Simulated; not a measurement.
CsGa₇, a database entry at a rescaled volume

```
CELL_PARAMETERS angstrom
6.71331 0.00000 0.00000
-3.35666 5.81390 0.00000
-3.35666 1.93797 9.81813
ATOMIC_POSITIONS crystal
Ga 0.46020 0.53980 0.38060
Ga 0.53980 0.46020 0.61940
Ga 0.21740 0.78260 0.23220
Ga 0.21740 0.20260 0.23220
Ga 0.79740 0.78260 0.23220
Ga 0.78260 0.21740 0.76780
Ga 0.20260 0.21740 0.76780
Ga 0.78260 0.79740 0.76780
Ga 0.81180 0.18820 0.05040
Ga 0.81180 0.57320 0.05040
Ga 0.42680 0.18820 0.05040
Ga 0.18820 0.81180 0.94960
Ga 0.57320 0.81180 0.94960
Ga 0.18820 0.42680 0.94960
Cs 0.80470 0.19530 0.41410
Cs 0.19530 0.80470 0.58590
```

Method: PBE, no spin polarisation; PAW, plane waves to 420 eV, 6×6×6 Γ-centred mesh, fermi-dirac occupations (width 0.1 eV), atoms fixed.

Q: What is the formation energy?

A: -0.10 eV an atom against the elements' usual phases (free molecules for gases, crystals otherwise, with no correction for O₂ or N₂), so it is bound against them; other compounds may still compete. Relaxing would lower it.

Q: Is the cell too large or too small?

A: The pressure is 0.4 GPa (compression positive), so with the atoms held at these fractions the cell is close to zero pressure; the forces are large, so a full relaxation may end otherwise.

Q: Metal or insulator?

A: It is a metal, with about 2.3 states/eV a cell as the mean within 0.25 eV of the Fermi level, mostly Ga p (58 %) and Ga s (36 %).

Q: How is the charge shared?

A: Bader charges in e: Cs +0.66, Ga -0.09. In the mean Cs gives up most and Ga takes most.

Q: Which atom feels the largest force, and which way?

A: The largest is on Ga1 (and as large on other atoms): 1.69 eV/Å, components (0.00, 0.00, -1.69). It makes 180° with the line to a nearest neighbour, Ga2 at 2.34 Å, pointing away from it.

Q: Describe some of the short contacts.

A: Ga–Ga at 2.34 Å: least valence density 0.48 e/Å³ and ELF 0.57 there. Cs–Ga at 3.81 Å: least valence density 0.05 e/Å³ and ELF 0.06 there. Cs–Cs at 4.23 Å: least valence density 0.02 e/Å³ and ELF 0.01 there, so no covalent bond. These are pseudo-fields; inside the PAW spheres they differ from the all-electron ones.

Origin: a database entry at a rescaled volume. Caveats: atoms or cell far from equilibrium.

Timing: the run behind this (16 atoms in its input) took 4.2 min (wall time) on one thread (processor not recorded). The program was a development build.
